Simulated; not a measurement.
## Replacing Bi by Hg in NaBi

```
CELL_PARAMETERS angstrom
3.72906 5.59618 0.00000
3.72906 -5.59618 0.00000
0.00000 0.00000 -5.40428
ATOMIC_POSITIONS crystal
Na 0.36800 0.63200 0.75000
Na 0.63200 0.36800 0.25000
Bi 0.30000 0.12400 0.75000
Bi 0.70000 0.87600 0.25000
Bi 0.12400 0.30000 0.25000
Bi 0.87600 0.70000 0.75000
Na 0.81400 0.18600 0.75000
Na 0.18600 0.81400 0.25000
```

Computed with plane-wave PAW DFT: PBE, 420 eV cutoff, 6×6×6 Γ-centred mesh, fermi-dirac occupations of width 0.100 eV. Spin: none. Single points at fixed atoms.

Now every Bi is replaced by Hg on the same fractional sites, and the cell goes from 28.19 to 25.79 Å³ an atom (a = 6.528 Å, b = 6.528 Å, c = 5.246 Å, α = 90.00°, β = 90.00°, γ = 112.64°; 6×6×7 Γ-centred mesh, fermi-dirac occupations of width 0.100 eV).

Give the results for both cells and read them.

The runs give:

```json
{"quantity": "pressure (GPa)", "NaBi": "2.5", "NaHg": "0.6"}
{"quantity": "formation energy (eV/atom)", "NaBi": "-0.241", "NaHg": "-0.259"}
```

Mean Bader charges in e: Bi -0.76 becomes Hg -0.75; Na +0.76 → +0.75. Hg is about as electronegative as Bi (Pauling 2.00 against 2.02), and the charges barely move. Neither shows a clear gap on its mesh.

Origins: NaBi, a known structure type with other elements put in, at an estimated volume; NaHg, a database entry at a slightly scaled volume. An invented cell need not be a known compound.

Caveats: atoms and cells are not relaxed; pressure is positive in compression; a dash marks a value that doesn't apply or isn't given.

Time and hardware: of two timed runs behind this (inputs of 8 atoms), the shorter took 70 s of wall time and the longer 87 s, on one thread of Intel Xeon 6975P-C (Granite Rapids), where recorded. Some hosts were shared, so the times are rough. The program was a development build.
